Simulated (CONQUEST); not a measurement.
# Ba (Fm-3m) in CONQUEST: equation of state

Aim: energy against volume of Ba in PBE, for its equilibrium volume and stiffness.

All numbers are computed with CONQUEST 1.3; they aren't measurements. Logs are shortened: lines on timing, memory, paths and dates and some standing lists are left out, and cuts for length are marked.

## 1. The crystal as given

The structure is cubic, space group Fm-3m (No. 225). Conventional cell: a = 6.465 Å, b = 6.465 Å, c = 6.465 Å, α = 90.00°, β = 90.00°, γ = 90.00°.

This isn't the form of Ba at room conditions, which is bcc.

## 2. Equation of state, PBE, 63.51 Å³/atom (volume scaled by 0.94)

File Conquest_input:

```
IO.Title Ba
IO.Coordinates coords.dat
IO.FractionalAtomicCoords T
IO.Iprint 2
IO.Iprint_init 1
General.NumberOfSpecies 1
General.PseudopotentialType hamann
AtomMove.TypeOfRun static
AtomMove.FullStress T
Grid.PointsAlongX 48
Grid.PointsAlongY 48
Grid.PointsAlongZ 64
DM.SolutionMethod diagon
Diag.MPMesh T
Diag.GammaCentred T
Diag.MPMeshX 6
Diag.MPMeshY 6
Diag.MPMeshZ 4
Diag.kT 0.00183747
minE.SCTolerance 1e-6
SC.MaxIters 100
IO.AtomChargeOutput T
%block ChemicalSpeciesLabel
1 137.330 Ba
%endblock
```

File coords.dat:

```
    8.4628605426     0.0000000000     0.0000000000
    0.0000000000     8.4628605426     0.0000000000
    0.0000000000     0.0000000000    11.9682921555
2
  0.0000000000   0.0000000000   0.0000000000 1 T T T
  0.5000000000   0.5000000000   0.5000000000 1 T T T
```

Potentials or basis: PseudoDojo NC PBE, DZP, grid of 48 × 48 × 64 points.

Launch:

```bash
$ Conquest
```

What it wrote:

```text
Simulation cell dimensions:     8.4629 a0 x     8.4629 a0 x    11.9683 a0

      Atomic coordinates (a0)
         Atom         X         Y         Z  Species
            1    0.0000    0.0000    0.0000        1
            2    4.2314    4.2314    5.9841        1

         Monkhorst-Pack mesh:   6 x   6 x   4 gamma-centred
        This calculation includes non-local pseudopotentials,
         with a maximum core radius of     10.78210748

    Job title: Ba
    Job to be run: static calculation

    Ground state search:
      Support functions represented with PAO basis
      1:1 PAO to SF mapping
      Non-spin-polarised electrons
      Solving for the K matrix using diagonalisation
      Using Fermi-Dirac smearing

    Integration grid size:     48 x   48 x   64

    Integration grid spacing:  0.176 a0 x 0.176 a0 x 0.187 a0

    Number of species:  1
    --------------------------------------------------------
    |   #  mass (au)  Charge (e)  SF Rad (a0)  NSF  Label  |
    --------------------------------------------------------
    |   1    137.330      10.000       11.033   14  Ba     |
    --------------------------------------------------------
          SCF tolerance:                 0.00000100
          SCF iterations:               100

    The functional used will be GGA PBE96

           radial cut-off to be used is taken to be max PAO cut-off radius for this species:   10.782107

           greatest ang. mom. for making density from PAOs:  2
    Minimum blocs/proc is     2304. Maximum blocs/proc is     2304
    set_atom_dens: In set_atomic_density, electrons :      20.000000000000
 matrix_size & matrix_size_padH =           28          28

    Screened ion int: energy:     -39.346669071659 Ha

    new_SC_potl: Starting.  Tolerance:  0.10000E-05

    PulayMixSC: Starting Pulay mixing, A_up =  0.500 A_dn =  0.500
    PulayMixSC: Spin non-polarised calculation.
          Harris-Foulkes Energy            :       -56.164648507316350 Ha
          GroundState Energy (E-(1/2)TS)   :       -56.165225174579646 Ha
          Free Energy (E-TS)               :       -56.165801841842942 Ha
          DFT Total Energy                 :       -56.163938605361217 Ha
          Total number of electrons        :        20.000000000000313
    PulayMixSC: Pulay iteration     1 residual:              0.10467E-02
          Harris-Foulkes Energy            :       -56.164176940514409 Ha
          GroundState Energy (E-(1/2)TS)   :       -56.164759378803701 Ha
          Free Energy (E-TS)               :       -56.165341817092994 Ha
          DFT Total Energy                 :       -56.164116492353905 Ha
          Total number of electrons        :        20.000079470328323
    PulayMixSC: Pulay iteration     2 residual:              0.46662E-03
          Harris-Foulkes Energy            :       -56.164134046827790 Ha
          GroundState Energy (E-(1/2)TS)   :       -56.164719974753694 Ha
          Free Energy (E-TS)               :       -56.165305902679606 Ha
          DFT Total Energy                 :       -56.164131408545707 Ha
          Total number of electrons        :        20.000153118356682
    PulayMixSC: Pulay iteration     3 residual:              0.47226E-04
          Harris-Foulkes Energy            :       -56.164133585557011 Ha
          GroundState Energy (E-(1/2)TS)   :       -56.164719042033404 Ha
          Free Energy (E-TS)               :       -56.165304498509791 Ha
          DFT Total Energy                 :       -56.164133582571381 Ha
          Total number of electrons        :        20.000162767977773
    PulayMixSC: Pulay iteration     4 residual:              0.29897E-05
          Harris-Foulkes Energy            :       -56.164133205002571 Ha
          GroundState Energy (E-(1/2)TS)   :       -56.164718671369620 Ha
          Free Energy (E-TS)               :       -56.165304137736669 Ha
          DFT Total Energy                 :       -56.164133205005029 Ha
          Total number of electrons        :        20.000164978425886
    PulayMixSC: Pulay iteration     5 residual:              0.54109E-06
    PulayMixSC: Reached SCF tolerance of  0.54109E-06 after      5 iterations
      | Number of electrons      =        20.000165
      |* band energy as 2Tr[K.H] =       -13.952436490098394 Ha
      |  screened ion-ion energy =       -39.346669071658752 Ha
      |  Ha correction           =         0.094411091895704 Ha
      |  XC correction           =        -2.959438581960798 Ha
      | GS Energy as E-(1/2)TS   =       -56.164718671369620 Ha
      | Free Energy as E-TS      =       -56.165304137736669 Ha
      |* Harris-Foulkes energy   =       -56.164133205002571 Ha
      |* DFT total energy        =       -56.164133205005029 Ha
      |  estimated accuracy      =         0.000000000002458 Ha

    force: Forces on atoms (Ha/a0)
    force:  Atom   X              Y              Z
    force:     1  -0.0000000000   0.0000000000   0.0000000000
    force:     2   0.0000000000   0.0000000000  -0.0000000000

    force: Maximum force :        0.00000000(Ha/a0) on atom         1 in z direction
    force: Force Residual:        0.00000000 Ha/a0
    force: Total stress:         -0.20569889     0.00000000     0.00000000 GPa
                            -0.00000000    -0.20569889    -0.00000000
                             0.00000000    -0.00000000    -0.27324624
    force: Average pressure:      0.22821467 GPa

    force: Finished force
    get_E_and_F: Change in energy during last step of electronic optimisation:  0.38055E-06

    BIBLIOGRAPHY: Please consider citing the following references in the conquest.bib file

    CONQUEST:         Bowler2002pt, Miyazaki2004, Nakata2020
    Basis:            Bowler2019
    DM:               Bowler:2006xr
    Pseudopotentials: Hamann2013, Bowler2019
    XC functional:    Perdew1996
```

It took 37 s on 1 thread of Intel Xeon Platinum 8375C at 2.90GHz (Ice Lake), shared host; peak memory 0.97 GiB.

Results:

* Free energy: -1528.3358 eV
* Pressure: 0.2 GPa
* Band gap on the k mesh: none (metal or under the smearing width)

Caveat: the basis of atomic orbitals isn't converged, which shifts pressures, moduli and gaps.

## 3. Equation of state, PBE, 64.86 Å³/atom (volume scaled by 0.96)

Conquest_input is that of step 2.

File coords.dat:

```
    8.5224601158     0.0000000000     0.0000000000
    0.0000000000     8.5224601158     0.0000000000
    0.0000000000     0.0000000000    12.0525786801
2
  0.0000000000   0.0000000000   0.0000000000 1 T T T
  0.5000000000   0.5000000000   0.5000000000 1 T T T
```

Potentials or basis: PseudoDojo NC PBE, DZP, grid of 48 × 48 × 64 points.

Launch:

```bash
$ Conquest
```

It took 39 s on 1 thread of Intel Xeon Platinum 8375C at 2.90GHz (Ice Lake), shared host; peak memory 0.97 GiB.

The run converged. Its results:

| Item | Value |
| --- | --- |
| Free energy | -1528.3380 eV |
| Pressure | 0.0 GPa |
| Band gap on the k mesh | none (metal or under the smearing width) |

Caveat: the basis of atomic orbitals isn't converged, which shifts pressures, moduli and gaps; the run breaks the cell's symmetry a little.

## 4. Equation of state, PBE, 66.21 Å³/atom (volume scaled by 0.98)

Conquest_input is that of step 3.

File coords.dat:

```
    8.5812375602     0.0000000000     0.0000000000
    0.0000000000     8.5812375602     0.0000000000
    0.0000000000     0.0000000000    12.1357025391
2
  0.0000000000   0.0000000000   0.0000000000 1 T T T
  0.5000000000   0.5000000000   0.5000000000 1 T T T
```

Launch:

```bash
$ Conquest
```

It took 35 s on 1 thread of Intel Xeon Platinum 8375C at 2.90GHz (Ice Lake), shared host; peak memory 0.92 GiB.

The run converged. Its results:

* Free energy: -1528.3368 eV
* Pressure: -0.2 GPa
* Band gap on the k mesh: none (metal or under the smearing width)

Caveat: the basis of atomic orbitals isn't converged, which shifts pressures, moduli and gaps.

## 5. Equation of state, PBE, 67.56 Å³/atom

Conquest_input is that of step 4.

File coords.dat:

```
    8.6392206539     0.0000000000     0.0000000000
    0.0000000000     8.6392206539     0.0000000000
    0.0000000000     0.0000000000    12.2177030167
2
  0.0000000000   0.0000000000   0.0000000000 1 T T T
  0.5000000000   0.5000000000   0.5000000000 1 T T T
```

Potentials or basis: PseudoDojo NC PBE, DZP, grid of 48 × 48 × 64 points.

Launch:

```bash
$ Conquest
```

What it wrote:

```text
Simulation cell dimensions:     8.6392 a0 x     8.6392 a0 x    12.2177 a0

      Atomic coordinates (a0)
         Atom         X         Y         Z  Species
            1    0.0000    0.0000    0.0000        1
            2    4.3196    4.3196    6.1089        1

         Monkhorst-Pack mesh:   6 x   6 x   4 gamma-centred
        This calculation includes non-local pseudopotentials,
         with a maximum core radius of     10.78210748

    Job title: Ba
    Job to be run: static calculation

    Ground state search:
      Support functions represented with PAO basis
      1:1 PAO to SF mapping
      Non-spin-polarised electrons
      Solving for the K matrix using diagonalisation
      Using Fermi-Dirac smearing

    Integration grid size:     48 x   48 x   64

    Integration grid spacing:  0.180 a0 x 0.180 a0 x 0.191 a0

    Number of species:  1
[... 55 lines left out ...]
          Free Energy (E-TS)               :       -56.165196873217866 Ha
          DFT Total Energy                 :       -56.164001082729541 Ha
          Total number of electrons        :        20.000173330518191
    PulayMixSC: Pulay iteration     6 residual:              0.95631E-08
    PulayMixSC: Reached SCF tolerance of  0.95631E-08 after      6 iterations
      | Number of electrons      =        20.000173
      |* band energy as 2Tr[K.H] =       -13.896129387098219 Ha
      |  screened ion-ion energy =       -39.400194914400451 Ha
      |  Ha correction           =         0.099850974126342 Ha
      |  XC correction           =        -2.967527758288751 Ha
      | GS Energy as E-(1/2)TS   =       -56.164598977972652 Ha
      | Free Energy as E-TS      =       -56.165196873217866 Ha
      |* Harris-Foulkes energy   =       -56.164001082727431 Ha
      |* DFT total energy        =       -56.164001082729541 Ha
      |  estimated accuracy      =         0.000000000002110 Ha

    force: Forces on atoms (Ha/a0)
    force:  Atom   X              Y              Z
    force:     1  -0.0000000000   0.0000000000  -0.0000000000
    force:     2  -0.0000000000  -0.0000000000   0.0000000000

    force: Maximum force :        0.00000000(Ha/a0) on atom         1 in z direction
    force: Force Residual:        0.00000000 Ha/a0
    force: Total stress:          0.33030826     0.00000000    -0.00000000 GPa
                             0.00000000     0.33030826     0.00000000
                            -0.00000000     0.00000000     0.26009526
    force: Average pressure:     -0.30690392 GPa

    force: Finished force
    get_E_and_F: Change in energy during last step of electronic optimisation:  0.11531E-06

    BIBLIOGRAPHY: Please consider citing the following references in the conquest.bib file

    CONQUEST:         Bowler2002pt, Miyazaki2004, Nakata2020
    Basis:            Bowler2019
    DM:               Bowler:2006xr
    Pseudopotentials: Hamann2013, Bowler2019
    XC functional:    Perdew1996
```

It took 37 s on 1 thread of Intel Xeon Platinum 8375C at 2.90GHz (Ice Lake), shared host; peak memory 0.92 GiB.

Results:

* Free energy: -1528.3329 eV
* Pressure: -0.3 GPa
* Band gap on the k mesh: none (metal or under the smearing width)

Caveat: the basis of atomic orbitals isn't converged, which shifts pressures, moduli and gaps.

## 6. Equation of state, PBE, 68.91 Å³/atom (volume scaled by 1.02)

Conquest_input is that of step 5.

File coords.dat:

```
    8.6964357032     0.0000000000     0.0000000000
    0.0000000000     8.6964357032     0.0000000000
    0.0000000000     0.0000000000    12.2986173152
2
  0.0000000000   0.0000000000   0.0000000000 1 T T T
  0.5000000000   0.5000000000   0.5000000000 1 T T T
```

Potentials or basis: PseudoDojo NC PBE, DZP, grid of 48 × 48 × 64 points.

Launch:

```bash
$ Conquest
```

Run time: 38 s. Hardware: 1 thread of Intel Xeon Platinum 8375C at 2.90GHz (Ice Lake), shared host; peak memory 0.93 GiB.

Results (log left out):

```
Free energy            : -1528.3263 eV
Pressure               : -0.5 GPa
Band gap on the k mesh : none (metal or under the smearing width)
```

Caveat: the basis of atomic orbitals isn't converged, which shifts pressures, moduli and gaps; the run breaks the cell's symmetry a little.

## 7. Equation of state, PBE, 70.27 Å³/atom (volume scaled by 1.04)

Conquest_input is that of step 6.

File coords.dat:

```
    8.7529076471     0.0000000000     0.0000000000
    0.0000000000     8.7529076471     0.0000000000
    0.0000000000     0.0000000000    12.3784807045
2
  0.0000000000   0.0000000000   0.0000000000 1 T T T
  0.5000000000   0.5000000000   0.5000000000 1 T T T
```

Launch:

```bash
$ Conquest
```

Wall time 36 s (1 thread of Intel Xeon Platinum 8375C at 2.90GHz (Ice Lake), shared host); peak memory 0.88 GiB.

The run converged. Its results:

* Free energy: -1528.3173 eV
* Pressure: -0.6 GPa
* Band gap on the k mesh: none (metal or under the smearing width)

Caveat: the basis of atomic orbitals isn't converged, which shifts pressures, moduli and gaps.

## 8. Equation of state, PBE, 71.62 Å³/atom (volume scaled by 1.06)

Conquest_input is that of step 7.

File coords.dat:

```
    8.8086601544     0.0000000000     0.0000000000
    0.0000000000     8.8086601544     0.0000000000
    0.0000000000     0.0000000000    12.4573266563
2
  0.0000000000   0.0000000000   0.0000000000 1 T T T
  0.5000000000   0.5000000000   0.5000000000 1 T T T
```

Launch:

```bash
$ Conquest
```

It took 36 s on 1 thread of Intel Xeon Platinum 8375C at 2.90GHz (Ice Lake), shared host; peak memory 0.88 GiB.

The run converged. Its results:

```
Free energy            : -1528.3062 eV
Pressure               : -0.7 GPa
Band gap on the k mesh : none (metal or under the smearing width)
```

Caveat: the basis of atomic orbitals isn't converged, which shifts pressures, moduli and gaps.

## 9. Equation of state, PBE

Potentials or basis: PseudoDojo NC PBE, DZP, grid of 48 × 48 × 64 points.

This step only gathers the single runs of the series.

Results:

```
Equilibrium volume                      : 65.06 Å³/atom
Bulk modulus                            : 9.0 GPa
Pressure derivative of the bulk modulus : 3.7 (rough: it moves with the points fitted)
```

Energy against volume, from the lowest point:
```tsv
volume (Å³/atom)	energy (meV/atom)
63.510	1.09
64.861	0.00
66.212	0.59
67.563	2.54
68.915	5.81
70.266	10.35
71.617	15.90
```

Caveat: the DZP basis gives volumes some 2 % larger than converged bases do, and moduli off by several per cent; the basis of atomic orbitals isn't converged, which shifts pressures, moduli and gaps.
